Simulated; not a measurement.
ScS: the change of pressure with volume per atom

Periodic Kohn-Sham DFT of a crystal at fixed atoms; pressure and stress are positive in compression; the energy is the free energy less that of spherical unpolarised free atoms; site moments are those in the method's own spheres, positive along +z. The results are calculated, by an electronic-structure code.

Cell of the first row (space group Fm-3m, No. 225):
```
CELL_PARAMETERS angstrom
0.00000 2.53070 2.53070
2.53070 0.00000 2.53070
2.53070 2.53070 0.00000
ATOMIC_POSITIONS crystal
Sc 0.50000 0.50000 0.50000
S 0.00000 0.00000 0.00000
```

Settings of every row: method frozen-core PAW; functional PBE; relativity scalar; k mesh 10x10x10; filling fermi-dirac; smearing width 0.02 eV; wave cutoff 420 eV; paw set soft_2.

Atom start moment: 0 on all atoms.

```csv
row,volume per atom (Å³),pressure (GPa)
1,16.208,10.958
2,16.716,?
3,17.233,3.109
4,17.75,-0.025
5,18.267,-2.711
```

Question: what pressure should row 2 give?

Worked fit of pressure. Take u = (V_r/V)^(2/3) − 1 with V_r = 17.492 Å³ an atom, which is twice the finite (Eulerian) strain; such expansions in the strain, on which the Birch-Murnaghan equation of state is built, carry the rest volume and the bulk modulus. The shown rows have u = 0.05214, 0.00999, -0.00971, -0.02849. Least squares give pressure = 1.4772 + 159.278 × u + 432.45 × u² GPa; a straight line predicts inner rows, each left out in turn, worse (root mean square 0.43 against 0.0073 GPa). The rows lie off it by 0.000, -0.003, 0.004, -0.001. The pressure vanishes at u = -0.0095, or V = 17.74 Å³ an atom, and there the bulk modulus at fixed shape and fractions is B = −V dP/dV = (2/3)(1 + u) dP/du = 99.7 GPa. The withheld row has u = 0.03071, so the fit gives 1.4772 + 159.278 × (0.03071) + 432.45 × (0.03071)² = 6.776 GPa.

The calculation gave 6.766 GPa. The fit lies 0.010 GPa (0.073 % of the column's range) above it; its largest miss of a shown row is 0.004 GPa.

Run times: 5 timed runs behind this (inputs of 2 atoms) took 3.3 to 16 s of wall time each (median 3.4 s), on one thread (processor not recorded). The program was a development build.
